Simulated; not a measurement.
TiSi: a faulty run and its cure

Someone meant to compute TiSi with PBEsol, plane waves and PAW and wrote this input.

```yaml
crystal:
  lattice:
    - [3.798949, 0.0, 0.0]
    - [0.0, 1.806697, 2.139481]
    - [0.0, -1.806697, 2.139481]
  atoms:
    - { symbol: Ti, position: [-0.0593694118, -0.0086581126, 0.035699694] }
    - { symbol: Si, position: [0.5156686579, 0.6044503329, 0.4922623771] }
basis:
  ecutwfc: 420
kpoints:
  mp_grid: { grid: [6, 8, 8] }
hamiltonian:
  xc: pbesol
scf:
  occupations: { method: gaussian, width: 0.1 }
output:
  forces: true
  stress: true
  eigenvalues: true
relax:
  adjacent_minimum: "off"
  f_tol: 0.005
  max_steps: 3
  cell: { stress_tol: 0.05 }
```

Command:

```bash
dft run input.yaml --threads 1 --pin off --max-ram 2560MiB --backend cpu --events-out ev --progress --plain --runs-dir out
```

Output, shortened (HF is the Harris–Foulkes energy, dr2 the density residual in eV):

```text
SCF iter   3: HF=-3095.937326 eV  Δρ=5.62e-4  dr2=1.75e-4
SCF iter   4: HF=-3095.937277 eV  Δρ=1.97e-4  dr2=1.85e-5
   ...
SCF 1 converged in 6 iterations: F = -3095.937268 eV  dr2 = 7.64e-8
relax step   1: F+E_penalty+E_count = -3095.93726778 eV  Δ(F+E_penalty+E_count) = +0.000e0 eV  max|allowed force component| = 3.087e0 eV/Å  Δτ_max = 0.0000 Å  P = +6.475 GPa  Ω = 29.369 Å³  (6 SCF iters, dr2 threshold 1.00e-7 eV, accepted)
Crystal: 2 atoms, lattice volume = 27.531 Å³
Basis set: ecut = 420 eV, 541 PW (Γ), exchange–correlation on 54×40×40 points (8 copies of the dense FFT grid, shifted against one another)
Initial density: handed on by an earlier stage of this run
SCF 2 converged in 6 iterations: F = -3096.482439 eV  dr2 = 6.86e-8
relax step   2: F+E_penalty+E_count = -3096.48243916 eV  Δ(F+E_penalty+E_count) = -5.452e-1 eV  max|allowed force component| = 8.963e-1 eV/Å  Δτ_max = 0.1430 Å  P = +7.542 GPa  Ω = 27.531 Å³  energy of the carried Pulay correction = +3.217e-4 eV  (6 SCF iters, dr2 threshold 2.00e-7 eV, accepted)
Crystal: 2 atoms, lattice volume = 28.560 Å³
Basis set: ecut = 420 eV, 567 PW (Γ), exchange–correlation on 54×40×40 points (8 copies of the dense FFT grid, shifted against one another)
SCF iter   6: HF=-3096.606310 eV  Δρ=7.12e-6  dr2=6.50e-9
SCF iter   7: HF=-3096.606310 eV  Δρ=7.98e-7  dr2=9.22e-11
SCF iter   8: F=-3096.606310 eV  HF=-3096.606310 eV  Δρ=1.84e-7  dr2=4.04e-12
SCF 3 converged in 8 iterations: F = -3096.606310 eV  dr2 = 4.04e-12
relax step   3: F+E_penalty+E_count = -3096.60631013 eV  Δ(F+E_penalty+E_count) = -1.239e-1 eV  max|allowed force component| = 4.098e-1 eV/Å  Δτ_max = 0.0312 Å  P = -0.339 GPa  Ω = 28.560 Å³  energy of the carried Pulay correction = +1.391e-4 eV  (8 SCF iters, accepted)
Step failed. What follows is not a result of the run: it is the report of the last solve that finished, which converged after 8 SCF iterations.
Free energy (F): -3096.606310 eV
E sigma→0 (E₀):  -3096.603166 eV
Entropy (-TS):   -0.006288 eV (-3.144 meV/atom)
Fermi energy:    13.630004 eV
--- Forces (eV/Å), atoms counted from 1 ---
  atom   1  Ti     0.40981582     0.29773275     0.07509997
  atom   2  Si    -0.40981601    -0.29773357    -0.07510031
--- Stress (GPa, compression-positive) ---
        0.927343       1.114763       0.466112
        1.114763       0.595661      -0.189705
        0.466112      -0.189705      -2.624250
  P = ⅓ Tr σ = -0.3671 GPa (-3.671 kbar)
```

Task: Which fault does the input hold?
A. A relaxation cut at too few steps
B. Lattice vectors in bohr read as angstrom
C. A charge on a gapped cell under fixed occupations
D. A total moment locked at a wrong value
E. An atom listed twice

Result: A. Forces or stress still stood over their tolerances at the last step allowed. The cure is more steps.

Mended input, as a difference:

```diff
 relax:
-  max_steps: 3
+  max_steps: 100
```

With the mended input the run converges and gives a pressure of -0.01 GPa, no gap.

The mended run took 2.6 min on 1 thread of Intel(R) Xeon(R) Processor @ 2.50GHz (Skylake/Cascade Lake), with other jobs on the host, peak memory 0.42 GiB.